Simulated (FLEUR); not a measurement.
# KI (Fm-3m) in FLEUR: notebook

The runs below take KI through equation of state, with LDA.

All numbers are computed with FLEUR MaX-R8.1 (later development tree); they aren't measurements. Logs are shortened: lines on timing, memory, paths and dates and some standing lists are left out, and cuts for length are marked.

## (1) The structure

Symmetry: Fm-3m, No. 225, cubic system. The conventional cell has a = 7.066 Å, b = 7.066 Å, c = 7.066 Å, α = 90.00°, β = 90.00°, γ = 90.00°. I (site symmetry m-3m) is surrounded by 6 K at 3.53 Å. K (site symmetry m-3m) has 6 I at 3.53 Å as nearest neighbours.

## (2) Equation of state, LDA, 41.45 Å³/atom (volume scaled by 0.94)

inp.xml reads:

```xml
<?xml version="1.0" encoding="UTF-8" standalone="no"?>
<fleurInput fleurInputVersion="0.39">
   <comment>
      KI                                                                                                  
   </comment>
   <calculationSetup>
      <cutoffs Kmax="4.1" Gmax="12.7" GmaxXC="12.7" numbands="0"/>
      <scfLoop itmax="60" minDistance="0.00001" maxIterBroyd="15" imix="Anderson" alpha="0.05" precondParam="0.0" spinf="2.0" sdNocoIR="T"/>
      <coreElectrons ctail="T" frcor="F" kcrel="0" coretail_lmax="0"/>
      <xcFunctional name="vwn" relativisticCorrections="F"/>
      <magnetism jspins="1"/>
      <soc l_soc="F" theta="0.0" phi="0.0" spav="F"/>
      <expertModes spex="0" secvar="F"/>
      <geometryOptimization l_f="F" forcealpha="1.0" forcemix="BFGS" epsdisp="0.00001" epsforce="0.00001"/>
      <ldaU l_linMix="F" mixParam="0.05" spinf="1.0"/>
   </calculationSetup>
   <cell>
      <bzIntegration valenceElectrons="32.0" mode="hist" fermiSmearingEnergy="0.00183747">
         <kPointListSelection listName="default-1"/>
         <!-- k-points included here -->
         <xi:include xmlns:xi="http://www.w3.org/2001/XInclude" href="kpts.xml"> </xi:include>
      </bzIntegration>
      <!-- symmetry operations included here -->
      <xi:include xmlns:xi="http://www.w3.org/2001/XInclude" href="sym.xml"> </xi:include>
      <bulkLattice scale="0.9795861087">
         <bravaisMatrix>
            <row-1>    0.0000000000000000     6.6759772098337642     6.6759772098337642</row-1>
            <row-2>    6.6759772098337642     0.0000000000000000     6.6759772098337642</row-2>
            <row-3>    6.6759772098337642     6.6759772098337642     0.0000000000000000</row-3>
         </bravaisMatrix>
      </bulkLattice>
   </cell>
   <atomSpecies>
      <species name="Iodine (I)" element="I" atomicNumber="53">
         <mtSphere radius="2.66" gridPoints="879" logIncrement="0.015"/>
         <atomicCutoffs lmax="10" lnonsphr="10"/>
         <electronConfig flipSpins="F">
            <coreConfig>(1s1/2) (2s1/2) (2p1/2) (2p3/2) (3s1/2) (3p1/2) (3p3/2) (4s1/2) (3d3/2) (3d5/2)</coreConfig>
            <valenceConfig>(4p1/2) (4p3/2) (5s1/2) (4d3/2) (4d5/2) (5p1/2) (5p3/2)</valenceConfig>
            <stateOccupation state="(5p1/2)" spinUp="0.833333" spinDown="0.833333"/>
            <stateOccupation state="(5p3/2)" spinUp="1.666667" spinDown="1.666667"/>
         </electronConfig>
         <energyParameters s="5" p="5" d="5" f="4"/>
         <lo type="SCLO" l="1" n="4" eDeriv="0"/>
         <lo type="SCLO" l="1" n="4" eDeriv="1"/>
         <lo type="SCLO" l="2" n="4" eDeriv="0"/>
         <lo type="SCLO" l="2" n="4" eDeriv="1"/>
         <lo type="SCLO" l="0" n="5" eDeriv="2"/>
         <lo type="SCLO" l="3" n="4" eDeriv="2"/>
      </species>
      <species name="Potassium (K)" element="K" atomicNumber="19">
         <mtSphere radius="2.66" gridPoints="879" logIncrement="0.014"/>
         <atomicCutoffs lmax="10" lnonsphr="10"/>
         <electronConfig flipSpins="F">
            <coreConfig>(1s1/2) (2s1/2) (2p1/2) (2p3/2)</coreConfig>
            <valenceConfig>(3s1/2) (3p1/2) (3p3/2) (4s1/2)</valenceConfig>
            <stateOccupation state="(4s1/2)" spinUp="0.500000" spinDown="0.500000"/>
         </electronConfig>
         <energyParameters s="4" p="3" d="3" f="4"/>
         <lo type="SCLO" l="0" n="3" eDeriv="0"/>
         <lo type="HELO" l="1" n="4" eDeriv="0"/>
         <lo type="HELO" l="1" n="4" eDeriv="1"/>
         <lo type="SCLO" l="2" n="3" eDeriv="2"/>
         <lo type="SCLO" l="3" n="4" eDeriv="2"/>
      </species>
   </atomSpecies>
   <atomGroups>
      <atomGroup species="Iodine (I)">
         <relPos label="                   1">1.000/2.000 1.000/2.000 1.000/2.000</relPos>
         <force calculate="T" relaxXYZ="TTT"/>
      </atomGroup>
      <atomGroup species="Potassium (K)">
         <relPos label="                   2">.0000000000 .0000000000 .0000000000</relPos>
         <force calculate="T" relaxXYZ="TTT"/>
      </atomGroup>
   </atomGroups>
   <output dos="F" band="F" slice="F">
      <checks vchk="F" cdinf="F"/>
      <bandDOS minEnergy="-.5*Htr" maxEnergy="0.5*Htr" sigma="0.015" storeEVData="T"/>
      <vacuumDOS vacdos="F" integ="F" star="F" nstars="0" locx1="0.0" locy1="0.0" locx2="0.0" locy2="0.0" nstm="0" tworkf="0.0"/>
      <unfoldingBand unfoldBand="F" supercellX="1" supercellY="1" supercellZ="1"/>
      <plotting iplot="0" polar="F">
         <plot TwoD="T" vec1="  1.0  0.0  0.0" vec2="  0.0  1.0  0.0" vec3="  0.0  0.0  1.0" zero="  0.0  0.0  0.0" file="plot"/>
      </plotting>
      <chargeDensitySlicing numkpt="0" minEigenval="0.0" maxEigenval="0.0" nnne="0" pallst="F"/>
      <specialOutput eonly="F"/>
      <moessbauerParams electricFieldGradient="T" isomerShift="T" coreHyperfine="T" valenceHyperfine="T"/>
      <magneticCircularDichroism mcd="F" energyLo="-10.0" energyUp="0.0"/>
   </output>
  <!-- We include the file relax.xml here to enable relaxations (see documentation) -->
  <xi:include xmlns:xi="http://www.w3.org/2001/XInclude" href="relax.xml"> <xi:fallback/> </xi:include>
</fleurInput>
```

Potentials or basis: all-electron, FLAPW.

On the command line:

```bash
inpgen -f crystal.txt -profile fastHighL
# inp.xml edited to the form shown
fleur_MPI
```

The program printed:

```text
Welcome to FLEUR        (www.flapw.de)
      MaX-Release 8.1          (www.max-centre.eu)

 ========== k-point set info ==========
 Selected k-point list: default-1
 k-point list type: mesh
 7 x 7 x 7
 Number of k points: 20

 ------------Calculation Setup---------------------------
 Number of MPI-tasks      :            1
 Number of PE/node        :            1
 Number of OMP-threads    :            1
 Most efficient MPI parallelization for:
           1           2           4           5          10          20
 Additional eigenvalue parallelization possible
 Number of basis functions:          747
 Approximate size of matrices (H+S) per k-point:         0.008 GB
 --------------------------------------------------------
 Iteration:     1   Distance:       3.44299544 me/bohr^3
 Iteration:     2   Distance:       3.24355667 me/bohr^3
 Iteration:     3   Distance:       1.34377872 me/bohr^3
 Iteration:     4   Distance:       0.47712856 me/bohr^3
 Iteration:     5   Distance:       0.41523246 me/bohr^3
 Iteration:     6   Distance:       0.02926588 me/bohr^3
 Iteration:     7   Distance:       0.02804850 me/bohr^3
 Iteration:     8   Distance:       0.00882295 me/bohr^3
 Iteration:     9   Distance:       0.00095594 me/bohr^3
 Iteration:    10   Distance:       0.00082588 me/bohr^3
 Iteration:    11   Distance:       0.00009120 me/bohr^3
 Iteration:    12   Distance:       0.00000592 me/bohr^3

 ********************************************************************
 Run finished successfully
 Stop message:
   all done
 ********************************************************************
```

out.xml (last iteration):

```text
<iteration numberForCurrentRun="   12" overallNumber="   12">
         <energyParameters units="Htr">
            <atomicEP atomType="1" spin="1" branch="5s" branchLowest="-6.31" branchHighest="0.01" value="-0.3681314554"/>
            <atomicEP atomType="1" spin="1" branch="5p" branchLowest="-4.37" branchHighest="0.66" value="-0.0138377716"/>
            <atomicEP atomType="1" spin="1" branch="5d" branchLowest="-1.53" branchHighest="1.75" value="0.2677576542"/>
            <atomicEP atomType="1" spin="1" branch="4f" branchLowest="-9.99" branchHighest="1.28" value="0.4312961094"/>
            <loAtomicEP atomType="1" spin="1" branch="4p" branchLowest="-31.22" branchHighest="-4.37" value="-4.3795415601"/>
            <loAtomicEP atomType="1" spin="1" branch="4p" branchLowest="-31.22" branchHighest="-4.37" value="-4.3795415601"/>
            <loAtomicEP atomType="1" spin="1" branch="4d" branchLowest="-21.95" branchHighest="-1.53" value="-1.5360720206"/>
            <loAtomicEP atomType="1" spin="1" branch="4d" branchLowest="-21.95" branchHighest="-1.53" value="-1.5360720206"/>
            <loAtomicEP atomType="1" spin="1" branch="5s" branchLowest="-6.31" branchHighest="0.01" value="-0.3681314554"/>
            <loAtomicEP atomType="1" spin="1" branch="4f" branchLowest="-9.99" branchHighest="1.28" value="0.4312941775"/>
            <atomicEP atomType="2" spin="1" branch="4s" branchLowest="-0.94" branchHighest="2.08" value="0.1969333757"/>
            <atomicEP atomType="2" spin="1" branch="3p" branchLowest="-9.99" branchHighest="-0.29" value="-0.3989396797"/>
            <atomicEP atomType="2" spin="1" branch="3d" branchLowest="-9.99" branchHighest="0.71" value="0.3170842959"/>
            <atomicEP atomType="2" spin="1" branch="4f" branchLowest="-9.99" branchHighest="2.50" value="0.5430336685"/>
            <loAtomicEP atomType="2" spin="1" branch="3s" branchLowest="-12.65" branchHighest="-0.94" value="-1.0005203210"/>
            <heloAtomicEP atomType="2" spin="1" branch="4p" branchLowest="1.63" branchHighest="1.63" value="1.6264817920"/>
            <heloAtomicEP atomType="2" spin="1" branch="4p" branchLowest="1.63" branchHighest="1.63" value="1.6264817920"/>
            <loAtomicEP atomType="2" spin="1" branch="3d" branchLowest="-9.99" branchHighest="0.71" value="0.3170242263"/>
            <loAtomicEP atomType="2" spin="1" branch="4f" branchLowest="-9.99" branchHighest="2.50" value="0.5430358252"/>
         </energyParameters>
         <eigenvalues>
            <eigenvaluesAt spin="1" ikpt="1" k_x="0.00000000" k_y="0.00000000" k_z="0.00000000">
                      -4.3659238721       -4.3659238721       -4.3659238721       -1.5398585214       -1.5398585214
                      -1.5397282717       -1.5397282717       -1.5397282717       -1.0004145484       -0.4010863300
                      -0.4010863300       -0.4010863300       -0.3620255616        0.0319786435        0.0319786435
                       0.0319786435        0.1699065519        0.2623752298        0.2623752298        0.2623752298
                       0.2919668539        0.2919668539        0.3825560526        0.5010877103        0.5010877103
            </eigenvaluesAt>
            <eigenvaluesAt spin="1" ikpt="2" k_x="0.00000000" k_y="0.00000000" k_z="0.14285714">
                      -4.3659238851       -4.3659238597       -4.3659238597       -1.5398582404       -1.5398582404
[... 58 lines left out ...]
               <shell n="3" l="0" isomerShift="5242.05978"/>
               <shell n="3" l="1" isomerShift="156.99132"/>
               <shell n="4" l="0" isomerShift="1134.21869"/>
               <shell n="3" l="2" isomerShift="0.00003"/>
            </coreIsomerShift>
            <coreIsomerShift atomType="2" isTotal="5118.73188">
               <shell n="1" l="0" isomerShift="4726.88054"/>
               <shell n="2" l="0" isomerShift="390.82006"/>
               <shell n="2" l="1" isomerShift="1.03128"/>
            </coreIsomerShift>
            <isomerShift atomType="1" nucleusRadius="0.0001187" averageDensity="253202.49223"/>
            <isomerShift atomType="2" nucleusRadius="0.0000802" averageDensity="5166.73514"/>
            <electricFieldGradient atomType="1" VXX="0.00000" VYY="0.00000" VZZ="0.00000" asymParam="0.00000">
            </electricFieldGradient>
            <electricFieldGradient atomType="2" VXX="0.00000" VYY="0.00000" VZZ="0.00000" asymParam="0.00000">
            </electricFieldGradient>
         </moessbauerParams>
         <totalEnergy                                    value="    -7713.9583472325" units="Htr">
            <sumOfEigenvalues                            value="    -4683.7620777367">
               <coreElectrons value="-4637.0889792053"/>
               <valenceElectrons value="-46.6730985314"/>
            </sumOfEigenvalues>
            <densityCoulombPotentialIntegral value="-12548.8017054033"/>
            <densityEffectivePotentialIntegral value="-12824.2283522911"/>
            <chargeDenXCDenIntegral value="-207.7562005710"/>
            <FockExchangeEnergyValence value="0.0000000000"/>
            <FockExchangeEnergyCore value="0.0000000000"/>
            <atomTypeDependentContributions atomType="1">
               <electronNucleiInteractionDifferentMTs value="8632.0121632943"/>
               <MadelungTerm value="-21.7942993152"/>
            </atomTypeDependentContributions>
            <atomTypeDependentContributions atomType="2">
               <electronNucleiInteractionDifferentMTs value="713.1100936114"/>
               <MadelungTerm value="-5.3510122933"/>
            </atomTypeDependentContributions>
            <tkbTimesEntropy value="0.0000000000"/>
            <freeEnergy value="-7713.9583472325"/>
            <extrapolationTo0K value="-7713.9583472325"/>
         </totalEnergy>
         <densityConvergence units="me/bohr^3">
            <chargeDensity spin="1" distance="0.0000059243"/>
         </densityConvergence>
      </iteration>
```

Run time: 46 s. Hardware: 1 thread of Arm Neoverse V2, shared host; peak memory 0.08 GiB.

What came out:

- Free energy: -209907.5001 eV
- Band gap on the k mesh: 3.75 eV, direct
- Valence electrons inside the program's atomic spheres: I 21.16; K 7.84 (radii I 2.66, K 2.66 bohr)

Caveat: spin-orbit coupling is left out, which moves the levels of the heavy elements.

## (3) Equation of state, LDA, 42.33 Å³/atom (volume scaled by 0.96)

Changes to inp.xml since step 2:

```diff
@@ -24,3 +24,3 @@
       <xi:include xmlns:xi="http://www.w3.org/2001/XInclude" href="sym.xml"> </xi:include>
-      <bulkLattice scale="0.9795861087">
+      <bulkLattice scale="0.9864848297">
          <bravaisMatrix>
```

Potentials or basis: all-electron, FLAPW.

On the command line:

```bash
inpgen -f crystal.txt -profile fastHighL
# inp.xml edited to the form shown
fleur_MPI
```

Wall time 48 s (1 thread of Arm Neoverse V2, shared host); peak memory 0.08 GiB.

Results (log left out):

```
Free energy                                           : -209907.4915 eV
Band gap on the k mesh                                : 3.70 eV, direct
Valence electrons inside the program's atomic spheres : I 21.16; K 7.83 (radii I 2.66, K 2.66 bohr)
```

Caveat: spin-orbit coupling is left out, which moves the levels of the heavy elements.

## (4) Equation of state, LDA, 44.09 Å³/atom

Changes to inp.xml since step 3:

```diff
@@ -24,3 +24,3 @@
       <xi:include xmlns:xi="http://www.w3.org/2001/XInclude" href="sym.xml"> </xi:include>
-      <bulkLattice scale="0.9864848297">
+      <bulkLattice scale="1.0000000000">
          <bravaisMatrix>
```

On the command line:

```bash
inpgen -f crystal.txt -profile fastHighL
# inp.xml edited to the form shown
fleur_MPI
```

Run time: 51 s. Hardware: 1 thread of Arm Neoverse V2, shared host; peak memory 0.08 GiB.

Results (log left out):

- Free energy: -209907.4667 eV
- Band gap on the k mesh: 3.61 eV, direct
- Valence electrons inside the program's atomic spheres: I 21.15; K 7.82 (radii I 2.66, K 2.66 bohr)

Caveat: spin-orbit coupling is left out, which moves the levels of the heavy elements.

## (5) Equation of state, LDA, 45.85 Å³/atom (volume scaled by 1.04)

Changes to inp.xml since step 4:

```diff
@@ -24,3 +24,3 @@
       <xi:include xmlns:xi="http://www.w3.org/2001/XInclude" href="sym.xml"> </xi:include>
-      <bulkLattice scale="1.0000000000">
+      <bulkLattice scale="1.0131594038">
          <bravaisMatrix>
```

On the command line:

```bash
inpgen -f crystal.txt -profile fastHighL
# inp.xml edited to the form shown
fleur_MPI
```

It took 60 s on 1 thread of Arm Neoverse V2, shared host; peak memory 0.08 GiB.

The run converged. Its results:

| Item | Value |
| --- | --- |
| Free energy | -209907.4341 eV |
| Band gap on the k mesh | 3.52 eV, direct |
| Valence electrons inside the program's atomic spheres | I 21.14; K 7.81 (radii I 2.66, K 2.66 bohr) |

Caveat: spin-orbit coupling is left out, which moves the levels of the heavy elements; an odd mesh through Γ misses points on the zone boundary, where band edges often lie.

## (6) Equation of state, LDA, 46.74 Å³/atom (volume scaled by 1.06)

Changes to inp.xml since step 5:

```diff
@@ -24,3 +24,3 @@
       <xi:include xmlns:xi="http://www.w3.org/2001/XInclude" href="sym.xml"> </xi:include>
-      <bulkLattice scale="1.0131594038">
+      <bulkLattice scale="1.0196128224">
          <bravaisMatrix>
```

Potentials or basis: all-electron, FLAPW.

On the command line:

```bash
inpgen -f crystal.txt -profile fastHighL
# inp.xml edited to the form shown
fleur_MPI
```

Run time: 63 s. Hardware: 1 thread of Arm Neoverse V2, shared host; peak memory 0.08 GiB.

It converged, with:

```
Free energy                                           : -209907.4154 eV
Band gap on the k mesh                                : 3.48 eV, direct
Valence electrons inside the program's atomic spheres : I 21.14; K 7.81 (radii I 2.66, K 2.66 bohr)
```

Caveat: spin-orbit coupling is left out, which moves the levels of the heavy elements; an odd mesh through Γ misses points on the zone boundary, where band edges often lie.

## (7) Equation of state, LDA

No new run: the results of the series are fitted here.

What came out:

```
Equilibrium volume : 39.60 Å³/atom (rough: see the caveat)
Bulk modulus       : 16.1 GPa (rough)
```

Energy against volume, from the lowest point:
```tsv
volume (Å³/atom)	energy (meV/atom)
41.445	0.00
42.327	4.31
44.091	16.67
45.854	32.99
46.736	42.33
```

Caveat: the minimum lies near or beyond the end of the volumes run. The run has no spin-orbit coupling, so splittings on I are missing.
